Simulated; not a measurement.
# Response of MnSe to small distortions

```xyz
2
Lattice="0.0000 2.9605 2.9605 2.9605 0.0000 2.9605 2.9605 2.9605 0.0000" Properties=species:S:1:pos:R:3 pbc="T T T"
Mn    0.0000    0.0000    0.0000
Se    4.4408    4.4408    4.4408
```

Atoms are numbered in the order listed.

The cell is the one relaxed in the Materials Project (mp-2293), not relaxed further here; entries there can be hypothetical.

Other magnetic orders may lie lower; this is the state that the run reached.

Level of theory: DFT, LDA, all-electron LAPW, scalar-relativistic.

Numerical set-up: a Γ-centred 10×10×10 k mesh, Fermi–Dirac smearing of 0.08 eV, basis error target 0.5 meV/atom, spin-polarised from start moments Mn1 4 μB.

The unchanged cell is at -4.95 GPa.

In a metal, stresses and small energies carry noise from the k mesh.

x, y and z are the Cartesian axes of the cell as listed; fractional coordinates follow a strain, and an engineering shear is twice the off-diagonal strain component.

With this change (z strained by +1.5 % at fixed volume), what becomes of the energy and stress and moment?

Energy change under 1 meV/atom; stress change (xx, yy, zz, yz, xz, xy) 0.15, 0.15, -0.34, 0.00, 0.00, 0.00 GPa, compression positive; moment 4.88 → 4.88 μB.

With this change (equal xy, yz and zx engineering shear strains of +1 %), what becomes of the energy and stress and forces and moment?

Energy change under 1 meV/atom; stress change (xx, yy, zz, yz, xz, xy) 0.02, 0.02, 0.02, -0.34, -0.34, -0.34 GPa, compression positive; change of the force on Mn1 (-0.039, -0.039, -0.039) eV/Å; moment 4.88 → 4.87 μB.

With this change (atom 1 (Mn) moved by (0.0462, 0.0462, 0.0462) Å), what becomes of the energy and stress and forces and moment?

Energy change +6 meV/atom; stress change (xx, yy, zz, yz, xz, xy) 0.11, 0.11, 0.11, -0.51, -0.51, -0.51 GPa, compression positive; change of the force on Mn1 (-0.159, -0.159, -0.159) eV/Å; moment 4.88 → 4.87 μB.

What force constant does this one finite step give for Mn1 along its displacement (all its periodic images move with it)?

k = −ΔF·u/|u|² = 3.43 eV/Å², so the force pulls the atom back.

Time and hardware: 4 timed runs behind this (inputs of 2 atoms) needed 95 s to 2.9 min of wall time each, on one thread (processor not recorded). The program was a development build.
